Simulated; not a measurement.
**What DFT gives for Mn5Si3**

```xyz
16
Lattice="3.4829 6.0053 0.0000 3.4829 -6.0053 0.0000 0.0000 0.0000 -4.8408" Properties=species:S:1:pos:R:3 pbc="T T T"
Mn    3.4829   -2.0112    0.0000
Mn    3.4829    2.0112   -2.4204
Mn    3.4829    2.0112    0.0000
Mn    3.4829   -2.0112   -2.4204
Mn    5.3128    0.0000   -3.6306
Mn    1.6530    0.0000   -1.2102
Mn    4.2979   -4.5969   -3.6306
Mn    2.6679    4.5969   -1.2102
Mn    4.2979    4.5969   -3.6306
Mn    2.6679   -4.5969   -1.2102
Si    4.1732    0.0000   -1.2102
Si    2.7926    0.0000   -3.6306
Si    1.3976   -2.4009   -1.2102
Si    5.5683    2.4009   -3.6306
Si    1.3976    2.4009   -1.2102
Si    5.5683   -2.4009   -3.6306
```

The numbers come from plane-wave PAW DFT: r2SCAN, no spin polarisation, 500 eV, 5×5×7 Γ-centred k points, fermi-dirac occupations (width 0.1 eV). Nothing was relaxed.

Is there a gap?

It is a metal, with about 19 states/eV a cell as the mean within 0.25 eV of the Fermi level, mostly Mn d (96 %).

How is the charge shared?

Bader charges in e: Mn +0.10 to +0.28, Si -0.35. In the mean Mn gives up most and Si takes most.

What does the stress say?

The pressure is -27.5 GPa (compression positive), so with the atoms held at these fractions the cell would first shrink. The principal stresses -28.9, -27.3, -26.5 GPa differ, so its shape would change too.

What is the formation energy?

0.04 eV an atom against the elements' usual phases (free molecules for gases, crystals otherwise, with no correction for O₂ or N₂), too near zero to call. Relaxing would lower it.

Origin: a database entry at a rescaled volume. Caveats: no spin polarisation, so a magnetic state may lie lower; atoms or cell far from equilibrium.

Cost: the run behind this (16 atoms in its input) took 4.4 min on one thread (processor not recorded). The program was a development build.
